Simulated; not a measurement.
A plane-wave DFT run (scalar-relativistic PAW potentials unless the input names others): input and command.

```yaml
crystal:
  lattice:
    - [2.7141351001, 1.5670066306, 4.6043909727]
    - [-2.7141351001, 1.5670066306, 4.6043909727]
    - [0.0, -3.1340132613, 4.6043909727]
  atoms:
    - { symbol: Ti, position: [0.5, 0.5, 0.5] }
    - { symbol: Ti, position: [0.0, 0.0, 0.0] }
    - { symbol: Hg, position: [0.75, 0.75, 0.75] }
    - { symbol: Hg, position: [0.25, 0.25, 0.25] }
    - { symbol: O, position: [0.166847687, 0.333152313, 0.75] }
    - { symbol: O, position: [0.75, 0.166847687, 0.333152313] }
    - { symbol: O, position: [0.333152313, 0.75, 0.166847687] }
    - { symbol: O, position: [0.25, 0.833152313, 0.666847687] }
    - { symbol: O, position: [0.833152313, 0.666847687, 0.25] }
    - { symbol: O, position: [0.666847687, 0.25, 0.833152313] }
basis:
  ecutwfc: 420
kpoints:
  mp_grid: { grid: [6, 6, 6] }
hamiltonian:
  xc: pbe
  hubbard: { sites: [{ species: Ti, l: d, u_eff: -5.0 }] }
scf:
  occupations: { method: gaussian, width: 0.02 }
  max_iter: 80
output:
  forces: true
  eigenvalues: true
  stress: true
```

```bash
dft run input.yaml --threads 1 --pin off --max-ram 2560MiB --backend cpu --events-out ev --progress --plain --runs-dir out
```

Abridged log:
```
Basis set: ecut = 420 eV, 2295 PW (Γ), exchange–correlation on 80×80×80 points (8 copies of the dense FFT grid, shifted against one another)
Bands: 60, of which v1, the nominal top of the filled ones, is band 50 counted from 1 (49 counted from 0)
Symmetry: 12 space group operations
k-points: 32 of 216
SCF iter   1: F=—  HF=-36045.148987 eV  |F-HF|=—  |Δ(HF+E_count)|=         —  Δρ=8.54e-2  dr2=8.82e0  ethr=3.10e-3  ⟨swp⟩=5.3  Hψ=5660  notcnv=0
SCF iter   2: F=—  HF=-36044.113394 eV  |F-HF|=—  |Δ(HF+E_count)|=    1.04e0  Δρ=6.15e-2  dr2=4.19e0  ethr=3.10e-3  ⟨swp⟩=2.9  Hψ=3866  notcnv=0  defer=67
SCF iter   3: F=—  HF=-36043.460608 eV  |F-HF|=—  |Δ(HF+E_count)|=   6.53e-1  Δρ=2.50e-2  dr2=5.43e-1  ethr=3.10e-3  ⟨swp⟩=2.9  Hψ=2933  notcnv=0  defer=68
SCF iter   4: F=—  HF=-36043.399193 eV  |F-HF|=—  |Δ(HF+E_count)|=   6.14e-2  Δρ=8.03e-3  dr2=9.88e-2  ethr=5.43e-4  ⟨swp⟩=2.0  Hψ=3228  notcnv=0  defer=72
SCF iter   5: F=—  HF=-36043.389045 eV  |F-HF|=—  |Δ(HF+E_count)|=   1.01e-2  Δρ=2.22e-3  dr2=4.18e-3  ethr=9.88e-5  ⟨swp⟩=2.2  Hψ=2645  notcnv=0  defer=72
SCF iter   6: F=—  HF=-36043.389755 eV  |F-HF|=—  |Δ(HF+E_count)|=   7.10e-4  Δρ=8.10e-4  dr2=7.64e-4  ethr=4.18e-6  ⟨swp⟩=2.0  Hψ=3433  notcnv=0  defer=72
SCF iter   7: F=—  HF=-36043.390127 eV  |F-HF|=—  |Δ(HF+E_count)|=   3.72e-4  Δρ=2.63e-4  dr2=1.09e-4  ethr=7.64e-7  ⟨swp⟩=2.0  Hψ=2645  notcnv=0  defer=72
SCF iter   8: F=—  HF=-36043.390137 eV  |F-HF|=—  |Δ(HF+E_count)|=   9.79e-6  Δρ=4.67e-5  dr2=1.91e-6  ethr=1.09e-7  ⟨swp⟩=2.1  Hψ=2339  notcnv=0  defer=72
SCF iter   9: F=—  HF=-36043.390140 eV  |F-HF|=—  |Δ(HF+E_count)|=   2.79e-6  Δρ=1.66e-5  dr2=3.62e-7  ethr=1.91e-9  ⟨swp⟩=2.0  Hψ=3166  notcnv=0  defer=72
SCF iter  10: F=-36043.390140 eV  HF=-36043.390140 eV  |F-HF|=1.55e-9  |Δ(HF+E_count)|=   1.72e-8  Δρ=2.80e-6  dr2=8.39e-9  ethr=1.00e-10  ⟨swp⟩=9.0  Hψ=6802  notcnv=0
SCF 1 converged in 10 iterations: F = -36043.390140 eV  dr2 = 8.39e-9
SCF converged after 10 iterations
Free energy (F): -36043.390140 eV
Harris-Foulkes:  -36043.390140 eV  (|F-HF|=1.55e-9)
Internal energy: -36043.390140 eV  (E = F + TS)
E sigma→0 (E₀):  -36043.390140 eV
Fermi energy:    11.636702 eV
--- Forces (eV/Å), atoms counted from 1 ---
  atom   1  Ti     0.00000000     0.00000000     0.00000000
  atom   2  Ti     0.00000000     0.00000000     0.00000000
  atom   3  Hg     0.00000000     0.00000000     0.00000000
  atom   4  Hg     0.00000000     0.00000000     0.00000000
  atom   5  O      0.08752104     0.00000000     0.00000000
  atom   6  O     -0.04376052     0.07579545     0.00000000
  atom   7  O     -0.04376052    -0.07579545     0.00000000
  atom   8  O      0.04376052    -0.07579545     0.00000000
  atom   9  O     -0.08752104     0.00000000     0.00000000
  atom  10  O      0.04376052     0.07579545     0.00000000
--- Stress (GPa, compression-positive) ---
       -1.819136       0.000000       0.000000
        0.000000      -1.819136       0.000000
        0.000000       0.000000      -1.416723
  P = ⅓ Tr σ = -1.6850 GPa (-16.850 kbar)
Occupation matrices written to <dir>
```

Task: Find the fault.

Result: The fault is an enormous or negative U (hamiltonian.hubbard: not typed → {"sites": [{"species": "Ti", "l": "d", "u_eff": -5.0}]}, the first being the value of the sound run). Setting it back cures it. The run converged all the same, with an energy at zero smearing 898 meV/atom below the reference's (the Hamiltonian itself differs), pressure -1.68 GPa, largest force 0.088 eV/Å, gap on the mesh 1.35 eV, so convergence alone doesn't show that an input is right. A reference run on usual settings, whose relaxation ended at this geometry, converged, and the end of its own relaxation has pressure 0.02 GPa, largest force 0.002 eV/Å, gap on the mesh 1.39 eV.

The run took 21 s on 1 thread of Arm Neoverse V1 (shared host), peak memory 0.62 GiB.